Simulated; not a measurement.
Input of a run:

input.yaml

```yaml
crystal:
  lattice:
    - [2.988, 0.0, 0.0]
    - [0.0, 2.988, 0.0]
    - [0.0, 0.0, 2.988]
  atoms:
    - { symbol: Pd, position: [0.5, 0.5, 0.5] }
    - { symbol: Cu, position: [0.0, 0.0, 0.0] }
hamiltonian:
  xc: pbesol
  pseudopotentials: { kind: paw }
kpoints:
  mp_grid: { grid: [8, 8, 8] }
scf:
  occupations: { method: fermi_dirac, width: 0.05 }
phonons:
  method: dfpt
  qmesh: [2, 2, 2]
  temperatures: { t_max: 1000, t_step: 100 }
  qpath:
    path:
      - [[0.0, 0.0, 0.0], [0.0, 0.5, 0.0], [0.5, 0.5, 0.0], [0.0, 0.0, 0.0], [0.5, 0.5, 0.5], [0.0, 0.5, 0.0]]
      - [[0.5, 0.5, 0.0], [0.5, 0.5, 0.5]]
    npoints: 8
```

Potentials or basis: built-in PAW.

Command:

```sh
$ dft run input.yaml --threads 2 --pin off --max-ram 5632MiB --backend cpu --events-out ev --progress --plain --runs-dir out
```

Question: Estimate the highest phonon frequency.

Answer: 230 cm⁻¹.

Question: What does it give for the band gap on the k mesh?

Answer: None (metal or under the smearing width).

Phonon frequencies in cm⁻¹ (negative: imaginary):
```csv
q point,frequencies
"(0.000, 0.000, 0.000)",0 0 0 214 214 214
"(0.000, 0.000, -0.500)",128 128 165 179 179 184
"(0.000, -0.500, -0.500)",48 48 123 174 230 230
"(-0.500, -0.500, -0.500)",154 154 154 166 166 166
```

Caveat: the q mesh is small, so phonon branches between its points and thermal values are rough.

Time and hardware: the PBEsol phonon run behind this took 37 s of wall time on 2 threads of Arm Neoverse V2, with a peak memory of 0.51 GiB. The host was shared, and the program was a development build.
